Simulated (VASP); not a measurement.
# MgSe (P1) in VASP: convergence with ENCUT

Aim: find how far ENCUT must go before the results for MgSe settle, at LDA. This setting moves, with any that are tied to it; all else stays.

Everything below comes from runs of VASP 6.6.1. Logs are shortened: lines on timing, memory, paths and dates and some standing lists are left out, and cuts for length are marked.

## Step 1: The cell of the first run

The typed cell holds 2 atoms: a = 4.199 Å, b = 4.199 Å, c = 4.199 Å, α = 60.00°, β = 60.00°, γ = 60.00°.

The cell comes from a database or a generator and needn't be the stable form of this composition.

The cell isn't the ideal one: atoms moved at random, drawn with an rms of 0.02 Å.

## Step 2: With ENCUT 200 eV

INCAR

```
PREC     = Accurate       # precision mode
ENCUT    = 200            # plane-wave cutoff, eV
EDIFF    = 1E-6           # SCF threshold, eV
ISMEAR   = 0              # smearing method
SIGMA    = 0.02           # smearing width, eV
LREAL    = False          # projectors in reciprocal space
LASPH    = True           # aspherical terms in the spheres
NELM     = 100            # most SCF steps
ALGO     = Normal         # electronic algorithm
ISIF     = 2              # what is computed and relaxed
LWAVE    = False          # write WAVECAR
LCHARG   = False          # write CHGCAR
GGA      = CA             # functional
```

KPOINTS

```
regular mesh
0
Gamma
  6 6 6
```

POSCAR

```
MgSe
1.0
    0.0000000000      2.9689276942      2.9689276942
    2.9689276942      0.0000000000      2.9689276942
    2.9689276942      2.9689276942      0.0000000000
Se Mg
1 1
Direct
    0.7532220000      0.7513690000      0.7451480000
    0.0012940000     -0.0010060000      0.0003560000
```

Potentials or basis: VASP PAW LDA potentials, release 64 (Se, Mg).

Run with:

```sh
$ cat potpaw_LDA.64/Se/POTCAR potpaw_LDA.64/Mg/POTCAR > POTCAR
$ mpirun -np 1 vasp_std > vasp.out
```

OUTCAR:

```text
PREC = Accurate
   ENCUT = 200
   EDIFF = 1E-6
   ISMEAR = 0
   LREAL = False
   LASPH = True
   NELM = 100
   ISIF = 2
   GGA = CA

 Found    112 irreducible k-points:

 Following reciprocal coordinates:
            Coordinates               Weight
  0.000000  0.000000  0.000000      1.000000
  0.166667  0.000000  0.000000      2.000000
  0.000000  0.166667  0.000000      2.000000
  0.000000  0.000000  0.166667      2.000000
  0.166667  0.166667  0.166667      2.000000
  0.333333  0.000000  0.000000      2.000000
   k-points           NKPTS =    112   k-points in BZ     NKDIM =    112   number of bands    NBANDS=      8
   number of dos      NEDOS =    301   number of ions     NIONS =      2
   total plane-waves  NPLWV =   8000
   dimension x,y,z NGX =    20 NGY =   20 NGZ =   20
   dimension x,y,z NGXF=    40 NGYF=   40 NGZF=   40
   ions per type =               1   1
   NGX,Y,Z   is equivalent  to a cutoff of   7.92,  7.92,  7.92 a.u.
   NGXF,Y,Z  is equivalent  to a cutoff of  15.84, 15.84, 15.84 a.u.
 SYSTEM =  unknown system
   PREC   = accura    normal or accurate (medium, high low for compatibility)
   ISTART =      0    job   : 0-new  1-cont  2-samecut
   ICHARG =      2    charge: 1-file 2-atom 10-const
   ISPIN  =      1    spin polarized calculation?
   LNONCOLLINEAR =      F non collinear calculations
   LSORBIT =      F    spin-orbit coupling
   LASPH  =      T    aspherical Exc in radial PAW
   ENCUT  =  200.0 eV  14.70 Ry    3.83 a.u.   4.84  4.84  4.84*2*pi/ulx,y,z
   NELM   =    100;   NELMIN=  2; NELMDL= -5     # of ELM steps
   EDIFF  = 0.1E-05   stopping-criterion for ELM
   LREAL  =      F    real-space projection
   EDIFFG = 0.1E-04   stopping-criterion for IOM
   NSW    =      0    number of steps for IOM
   IBRION =     -1    ionic relax: 0-MD 1-quasi-New 2-CG
   NFREE  =      0    steps in history (QN), initial steepest desc. (CG)
   ISIF   =      2    stress and relaxation
[... 38 lines left out ...]
  free energy    TOTEN  =        -8.44384007 eV

  energy without entropy =       -8.44384007  energy(sigma->0) =       -8.44384007

 E-fermi :   0.7416     XC(G=0):  -8.5338

 val. band max:        0.6214423588   @ k =   0.0000   0.0000   0.0000
 cond. band min:       3.0152624619   @ k =   0.0000   0.0000   0.0000
 fundamental gap:      2.3938201031
 Fermi energy:         0.7415934367

 k-point     1 :       0.0000    0.0000    0.0000
  band No.  band energies     occupation
      1     -11.0641      2.00000
      2       0.5785      2.00000
      3       0.6150      2.00000
      4       0.6214      2.00000
      5       3.0153      0.00000
      6       7.5950      0.00000
      7       7.5964      0.00000
      8       7.6057      0.00000
[... 45 lines left out ...]
 k-point     6 :       0.3333    0.0000    0.0000
  band No.  band energies     occupation
      1     -10.6564      2.00000
      2      -2.0834      2.00000
      3       0.2927      2.00000
      4       0.3275      2.00000
      5       4.6941      0.00000
      6       7.6465      0.00000
      7       7.6885      0.00000
      8       8.1401      0.00000

 [... further k-points ...]

------------------------ aborting loop because EDIFF is reached ----------------------------------------

  FORCE on cell =-STRESS in cart. coord.  units (eV):
  Direction    XX          YY          ZZ          XY          YZ          ZX
  --------------------------------------------------------------------------------------
  -------------------------------------------------------------------------------------
  Total       -0.7776825     -0.7779850     -0.7783430      0.0693006     -0.0466490     -0.0534990
  in kB      -23.8058686    -23.8151308    -23.8260877      2.1213802     -1.4279854     -1.6376746
  external PRESSURE =     -23.8156957 kB  Pullay stress =       0.0000000 kB

 VOLUME and BASIS-vectors are now :
 -----------------------------------------------------------------------------
  energy-cutoff  :      200.00
  volume of cell :       52.34
      direct lattice vectors                 reciprocal lattice vectors
     0.000000000  2.968927694  2.968927694    -0.168410972  0.168410972  0.168410972
     2.968927694  0.000000000  2.968927694     0.168410972 -0.168410972  0.168410972
     2.968927694  2.968927694  0.000000000     0.168410972  0.168410972 -0.168410972

 POSITION                                       TOTAL-FORCE (eV/Angst)
 -----------------------------------------------------------------------------------
      4.44305      4.44855      4.46702         0.042997      0.049054     -0.063553
      2.96700      0.00490      2.96978        -0.042997     -0.049054      0.063553
 -----------------------------------------------------------------------------------
    total drift:                                0.000460      0.000185     -0.000627

  FREE ENERGIE OF THE ION-ELECTRON SYSTEM (eV)
  ---------------------------------------------------
  free  energy   TOTEN  =        -8.4438400676 eV

  energy  without entropy=       -8.4438400676  energy(sigma->0) =       -8.44384007
```

OSZICAR:

```text
N       E                     dE             d eps       ncg     rms          rms(c)
DAV:   1     0.104918346248E+02    0.10492E+02   -0.21439E+03  1832   0.357E+02
DAV:   2    -0.834836962424E+01   -0.18840E+02   -0.18409E+02  2384   0.761E+01
DAV:   3    -0.884970898632E+01   -0.50134E+00   -0.50134E+00  2144   0.163E+01
DAV:   4    -0.885124307255E+01   -0.15341E-02   -0.15341E-02  2816   0.990E-01
DAV:   5    -0.885124375391E+01   -0.68136E-06   -0.68136E-06  2160   0.157E-02    0.331E+00
DAV:   6    -0.849746512434E+01    0.35378E+00   -0.85877E-01  1840   0.404E+00    0.203E+00
DAV:   7    -0.844664916921E+01    0.50816E-01   -0.25111E-01  2136   0.226E+00    0.106E+00
DAV:   8    -0.844398949182E+01    0.26597E-02   -0.85441E-03  2096   0.603E-01    0.303E-01
DAV:   9    -0.844383141238E+01    0.15808E-03   -0.34702E-04  2280   0.997E-02    0.171E-01
DAV:  10    -0.844383911889E+01   -0.77065E-05   -0.16504E-04  2072   0.638E-02    0.753E-03
DAV:  11    -0.844384023706E+01   -0.11182E-05   -0.19821E-06  2552   0.105E-02    0.195E-02
DAV:  12    -0.844384006756E+01    0.16950E-06   -0.10728E-06  1112   0.509E-03
   1 F= -.84438401E+01 E0= -.84438401E+01  d E =-.112782E-19
```

Run time: 7.5 s. Hardware: 1 thread of Intel Xeon 6975P-C (Granite Rapids), shared host; peak memory 0.12 GiB.

Results:

```
Free energy            : -8.4438 eV
Largest force          : 0.091 eV/Å
Band gap on the k mesh : 2.39 eV, direct
```

## Step 3: With ENCUT 250 eV

INCAR, as its differences from that of step 2:

```diff
@@ -1,3 +1,3 @@
 PREC     = Accurate       # precision mode
-ENCUT    = 200            # plane-wave cutoff, eV
+ENCUT    = 250            # plane-wave cutoff, eV
 EDIFF    = 1E-6           # SCF threshold, eV
```

KPOINTS is that of step 2.

POSCAR is that of step 2.

Potentials or basis: VASP PAW LDA potentials, release 64 (Se, Mg).

Run with:

```sh
$ cat potpaw_LDA.64/Se/POTCAR potpaw_LDA.64/Mg/POTCAR > POTCAR
$ mpirun -np 1 vasp_std > vasp.out
```

Run time: 8 s. Hardware: 1 thread of Intel Xeon 6975P-C (Granite Rapids), shared host; peak memory 0.13 GiB.

What came out:

| Property | Result |
| --- | --- |
| Free energy | -8.4560 eV |
| Pressure | -1.8 GPa |
| Largest force | 0.090 eV/Å |
| Band gap on the k mesh | 2.40 eV, direct |

## Step 4: With ENCUT 300 eV

INCAR, as its differences from that of step 3:

```diff
@@ -1,3 +1,3 @@
 PREC     = Accurate       # precision mode
-ENCUT    = 250            # plane-wave cutoff, eV
+ENCUT    = 300            # plane-wave cutoff, eV
 EDIFF    = 1E-6           # SCF threshold, eV
```

KPOINTS is that of step 3.

POSCAR is that of step 3.

Run with:

```sh
$ cat potpaw_LDA.64/Se/POTCAR potpaw_LDA.64/Mg/POTCAR > POTCAR
$ mpirun -np 1 vasp_std > vasp.out
```

Wall time 7.6 s (1 thread of Intel Xeon 6975P-C (Granite Rapids), shared host); peak memory 0.13 GiB.

Results:

```yaml
Free_energy: -8.4573 eV
Pressure: -1.8 GPa
Largest_force: 0.090 eV/Å
Band_gap_on_the_k_mesh: 2.40 eV, direct
```

## Step 5: With ENCUT 350 eV

INCAR, as its differences from that of step 4:

```diff
@@ -1,3 +1,3 @@
 PREC     = Accurate       # precision mode
-ENCUT    = 300            # plane-wave cutoff, eV
+ENCUT    = 350            # plane-wave cutoff, eV
 EDIFF    = 1E-6           # SCF threshold, eV
```

KPOINTS is that of step 4.

POSCAR is that of step 4.

Run with:

```sh
$ cat potpaw_LDA.64/Se/POTCAR potpaw_LDA.64/Mg/POTCAR > POTCAR
$ mpirun -np 1 vasp_std > vasp.out
```

Wall time 13 s (1 thread of Intel Xeon 6975P-C (Granite Rapids), shared host); peak memory 0.15 GiB.

What came out:

```yaml
Free_energy: -8.4577 eV
Pressure: -1.8 GPa
Largest_force: 0.090 eV/Å
Band_gap_on_the_k_mesh: 2.40 eV, direct
```

## Step 6: With ENCUT 400 eV

INCAR, as its differences from that of step 5:

```diff
@@ -1,3 +1,3 @@
 PREC     = Accurate       # precision mode
-ENCUT    = 350            # plane-wave cutoff, eV
+ENCUT    = 400            # plane-wave cutoff, eV
 EDIFF    = 1E-6           # SCF threshold, eV
```

KPOINTS is that of step 5.

POSCAR is that of step 5.

Potentials or basis: VASP PAW LDA potentials, release 64 (Se, Mg).

Run with:

```sh
$ cat potpaw_LDA.64/Se/POTCAR potpaw_LDA.64/Mg/POTCAR > POTCAR
$ mpirun -np 1 vasp_std > vasp.out
```

It took 13 s on 1 thread of Intel Xeon 6975P-C (Granite Rapids), shared host; peak memory 0.16 GiB.

What came out:

```
Free energy            : -8.4578 eV
Pressure               : -1.8 GPa
Largest force          : 0.090 eV/Å
Band gap on the k mesh : 2.40 eV, direct
```

## Step 7: With ENCUT 450 eV

INCAR, as its differences from that of step 6:

```diff
@@ -1,3 +1,3 @@
 PREC     = Accurate       # precision mode
-ENCUT    = 400            # plane-wave cutoff, eV
+ENCUT    = 450            # plane-wave cutoff, eV
 EDIFF    = 1E-6           # SCF threshold, eV
```

KPOINTS is that of step 6.

POSCAR is that of step 6.

Run with:

```sh
$ cat potpaw_LDA.64/Se/POTCAR potpaw_LDA.64/Mg/POTCAR > POTCAR
$ mpirun -np 1 vasp_std > vasp.out
```

Wall time 17 s (1 thread of Intel Xeon 6975P-C (Granite Rapids), shared host); peak memory 0.17 GiB.

Results:

```
Free energy            : -8.4580 eV
Pressure               : -1.8 GPa
Largest force          : 0.090 eV/Å
Band gap on the k mesh : 2.40 eV, direct
```

## Step 8: With ENCUT 500 eV

INCAR, as its differences from that of step 7:

```diff
@@ -1,3 +1,3 @@
 PREC     = Accurate       # precision mode
-ENCUT    = 450            # plane-wave cutoff, eV
+ENCUT    = 500            # plane-wave cutoff, eV
 EDIFF    = 1E-6           # SCF threshold, eV
```

KPOINTS is that of step 7.

POSCAR is that of step 7.

Run with:

```sh
$ cat potpaw_LDA.64/Se/POTCAR potpaw_LDA.64/Mg/POTCAR > POTCAR
$ mpirun -np 1 vasp_std > vasp.out
```

Run time: 14 s. Hardware: 1 thread of Intel Xeon 6975P-C (Granite Rapids), shared host; peak memory 0.19 GiB.

Results:

| Property | Result |
| --- | --- |
| Free energy | -8.4581 eV |
| Pressure | -1.8 GPa |
| Largest force | 0.090 eV/Å |
| Band gap on the k mesh | 2.40 eV, direct |

## Step 9: With ENCUT 600 eV

INCAR, as its differences from that of step 8:

```diff
@@ -1,3 +1,3 @@
 PREC     = Accurate       # precision mode
-ENCUT    = 500            # plane-wave cutoff, eV
+ENCUT    = 600            # plane-wave cutoff, eV
 EDIFF    = 1E-6           # SCF threshold, eV
```

KPOINTS is that of step 8.

POSCAR is that of step 8.

Potentials or basis: VASP PAW LDA potentials, release 64 (Se, Mg).

Run with:

```sh
$ cat potpaw_LDA.64/Se/POTCAR potpaw_LDA.64/Mg/POTCAR > POTCAR
$ mpirun -np 1 vasp_std > vasp.out
```

It took 21 s on 1 thread of Intel Xeon 6975P-C (Granite Rapids), shared host; peak memory 0.23 GiB.

Results:

- Free energy: -8.4582 eV
- Pressure: -1.8 GPa
- Largest force: 0.090 eV/Å
- Band gap on the k mesh: 2.40 eV, direct

## Step 10: With ENCUT 800 eV

INCAR, as its differences from that of step 9:

```diff
@@ -1,3 +1,3 @@
 PREC     = Accurate       # precision mode
-ENCUT    = 600            # plane-wave cutoff, eV
+ENCUT    = 800            # plane-wave cutoff, eV
 EDIFF    = 1E-6           # SCF threshold, eV
```

KPOINTS is that of step 9.

POSCAR is that of step 9.

Run with:

```sh
$ cat potpaw_LDA.64/Se/POTCAR potpaw_LDA.64/Mg/POTCAR > POTCAR
$ mpirun -np 1 vasp_std > vasp.out
```

Wall time 37 s (1 thread of Intel Xeon 6975P-C (Granite Rapids), shared host); peak memory 0.28 GiB.

The run converged. Its results:

| Quantity | Value |
| --- | --- |
| Free energy | -8.4583 eV |
| Pressure | -1.8 GPa |
| Largest force | 0.090 eV/Å |
| Band gap on the k mesh | 2.40 eV, direct |

## Step 11: Summary

```
 ENCUT  energy less the tightest run, at zero smearing (meV/atom)  pressure (GPa)  gap on the mesh (eV)  SCF cycles  CPU time (s)  peak memory (GiB)
200 eV                                                       7.22               -                 2.394          12           4.3               0.12
250 eV                                                       1.15           -1.83                 2.400          11           4.6               0.13
300 eV                                                       0.47           -1.76                 2.401          11           4.8               0.13
350 eV                                                       0.30           -1.77                 2.401          11           9.5               0.15
400 eV                                                       0.23           -1.77                 2.401          11           9.7               0.16
450 eV                                                       0.16           -1.76                 2.401          11            13               0.17
500 eV                                                       0.11           -1.75                 2.401          11            11               0.19
600 eV                                                       0.05           -1.75                 2.401          11            17               0.23
800 eV                                                       0.00           -1.75                 2.401          11            33               0.28
```

Against the tightest run, the energy stays within 1 meV/atom from 300 eV on; the pressure stays within 0.1 GPa from 250 eV on; the gap on the mesh stays within 0.01 eV from 200 eV on. The tightest run that finished is the yardstick and may itself not be fully converged.
